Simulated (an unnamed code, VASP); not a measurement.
## One calculation of HfS, two programs

The input INCAR:

```
SYSTEM = HfS
  PREC = Accurate
  ENCUT = 520
  EDIFF = 1E-6
  ISMEAR = 0
  SIGMA = 0.15
  LREAL = .False.
  LASPH = .True.
  NELM = 100
  ALGO = Fast
  ISIF = 2
  LWAVE = .False.
  LCHARG = .False.
  GGA = PS
  NBANDS = 15
```

Contents of KPOINTS:

```
Automatic mesh
0
Gamma
  18 18 16
  0 0 0
```

POSCAR

```
HfS
1.0
    3.5736403520      0.0000000000      0.0000000000
   -1.7868201760      3.0948633288      0.0000000000
    0.0000000000      0.0000000000      3.0771121120
Hf S
1 1
Direct
    0.0000000000      0.0000000000      0.0000000000
    0.6666666667      0.3333333333      0.5000000000
```

Input for the unnamed code:

```yaml
crystal:
  lattice:
    - [3.573640352, 0.0, 0.0]
    - [-1.786820176, 3.0948633288, 0.0]
    - [0.0, 0.0, 3.077112112]
  atoms:
    - { symbol: Hf, position: [0.0, 0.0, 0.0] }
    - { symbol: S, position: [0.6666666667, 0.3333333333, 0.5] }
basis:
  ecutwfc: 420
kpoints:
  mp_grid: { grid: [18, 18, 16] }
hamiltonian:
  xc: pbesol
scf:
  occupations: { method: gaussian, width: 0.15 }
output:
  forces: true
  stress: true
  eigenvalues: true
```

Alike in both runs: task single point; functional PBEsol; k mesh 18 × 18 × 16; occupations gaussian, width 0.15 eV; no spin polarisation.

|  | VASP | unnamed code |
| --- | --- | --- |
| version | VASP 6.6.1 | unnamed code |
| potentials or method | VASP PAW PBE potentials, release 64 (Hf_pv, S) | scalar-relativistic, plane waves, PAW |
| plane-wave cutoff (eV) | 520 | 420 |
| valence electrons in the cell | 16 | 32 |

```tsv
	VASP	unnamed code	unnamed code less VASP
gap on the k mesh at the Fermi level (eV)	none	none	-
pressure (GPa)	0.5	0.9	+0.44
largest component of the traceless stress (GPa)	20.21	20.25	+0.040
```

A gap of «none» marks a metal or a gap that the smearing closes. The functional is the same, so the differences come from potentials, cutoffs and numerics. The two sets of potentials don't hold the same shells in valence.

Caveats: the PAW data sets were made with another functional, which shifts forces and pressure a little (VASP). The runs have no spin-orbit coupling, so splittings on Hf are missing.

Time and hardware:

- unnamed code: 32 s of wall time on 1 thread (processor not recorded), started by `dft run input.yaml --threads 1 --pin off --max-ram 1228MiB --backend cpu --events-out ev --progress --plain --runs-dir out`.

Each time is that of a single run on a shared host, so it is rough. A time includes anything else that the run computed. The unnamed code was a development build. These times show the scale of the cost.
